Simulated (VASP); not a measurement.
Runs of VASP 6.6.1 on YbAl3. It takes space group Pm-3m (No. 221, cubic). The conventional cell has a = 4.292 Å, b = 4.292 Å, c = 4.292 Å, α = 90.00°, β = 90.00°, γ = 90.00°. Yb (site symmetry m-3m) is surrounded by 12 Al at 3.03 Å. Al (site symmetry 4/mmm) has 4 Yb at 3.03 Å and 8 Al at 3.03 Å as nearest neighbours. The cell comes from a database or a generator and needn't be the stable form of this composition.

```tsv
task	level	spin	cell	k mesh	cutoff (eV)	gap on the mesh (eV)	pressure (GPa)	moment (μB)	relaxed volume (Å³/atom)
relaxation of cell and atoms	LDA	collinear, ferromagnetic start	relaxed	6 × 6 × 6	600	none	0.0	0.00	17.80
band structure	LDA	collinear, ferromagnetic start	as given	6 × 6 × 6	520	-	-6.7	0.00	-
band structure	LDA	collinear, ferromagnetic start, SOC	as given	5 × 5 × 5	520	-	(b)	0.00	-
relaxation of cell and atoms	PBE	collinear, ferromagnetic start	relaxed	6 × 6 × 6	600	none	0.0	0.00	18.91
band structure	PBEsol	collinear, ferromagnetic start	as given	6 × 6 × 6	520	-	(a)	0.00	-
```

Alike in all rows: potentials or basis VASP PAW PBE potentials, release 64 (Yb, Al); smearing fermi-dirac 0.05 eV.

Question: Estimate the missing entries.

Answer: (a) -4.8; (b) -6.8.

Caveats: without U or exact exchange the f levels are misplaced, which can close gaps and shift moments and volumes; the PAW data sets were made with another functional, which shifts forces and pressure a little (some runs); spin-orbit coupling is left out, which moves the levels of the heavy elements (some runs).

A k mesh can miss the band edges, and rows without SOC leave out spin-orbit coupling on Yb.

A gap of «none» marks a metal or a gap under the smearing width.

Wall-clock times with 4 atoms in the input: LDA band structure, 2.5 min; PBEsol band structure, 4.7 min; PBE cell relaxation, 7.7 min; LDA band structure with spin-orbit coupling, 9.6 min; LDA cell relaxation, 19 min. They ran on one MPI rank of Intel Xeon Platinum 8488C (Sapphire Rapids). Launch command of the longest: `mpirun -np 1 vasp_std > vasp.out`. Each time covers all that its run computed. The hosts were shared with other jobs.
